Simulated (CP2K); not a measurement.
Crystal: NbH2.

```
Nb H
1.0
     3.22653    0.00000    0.00000
     1.61326    2.79426    0.00000
     1.61326    0.93142    2.63445
Nb H
1 2
Direct
  0.00000 0.00000 0.00000
  0.75000 0.75000 0.75000
  0.25000 0.25000 0.25000
```

* Program: CP2K 2026.2
* Task: single point
* Functional: PBE
* Potentials or basis: POTENTIAL_UZH Nb GTH-PBE-q13, H GTH-PBE-q1; TZVP-MOLOPT-PBE-GTH basis
* Density cutoff: 7483 eV
* k mesh: 10 × 10 × 10
* Occupations: fermi-dirac, width 0.05 eV
* Spin: no spin polarisation

On this cell: pressure 1.2 GPa; largest force zero by symmetry; band gap on the k mesh none (metal or under the smearing width).

The same run follows on a disturbed copy (atoms moved at random, drawn with an rms of 0.05 Å):

```
Nb H
1.0
     3.22653    0.00000    0.00000
     1.61326    2.79426    0.00000
     1.61326    0.93142    2.63445
Nb H
1 2
Direct
  0.01677 0.99267 0.00338
  0.75739 0.73984 0.74949
  0.24465 0.25261 0.24535
```

Question: What does the disturbed cell give?

Answer: The energy (extrapolated to zero smearing) moves by +5.3 meV/atom; pressure 1.4 GPa; largest force 0.464 eV/Å; band gap on the k mesh none (metal or under the smearing width).

Forces in eV/Å, atoms in the order of the input:
```
Nb  -0.441  0.022 -0.142
H    0.134  0.068  0.023
H    0.307 -0.090  0.118
```

Stress tensor (GPa, compression positive):
```
 0.89  0.84  0.47
 0.84  2.52 -0.46
 0.47 -0.46  0.84
```

Caveats: the basis of atomic orbitals isn't converged, which shifts pressures, moduli and gaps.

Time and hardware: of two timed runs behind this (PBE single point; inputs of 3 atoms), the shorter took 94 s of wall time and the longer 2.4 min, on one thread of Arm Neoverse V1. Launch command: `OMP_NUM_THREADS=1 cp2k.psmp -i nbh2_scf.inp -o nbh2_scf.out`. The hosts were shared, so the times are rough.
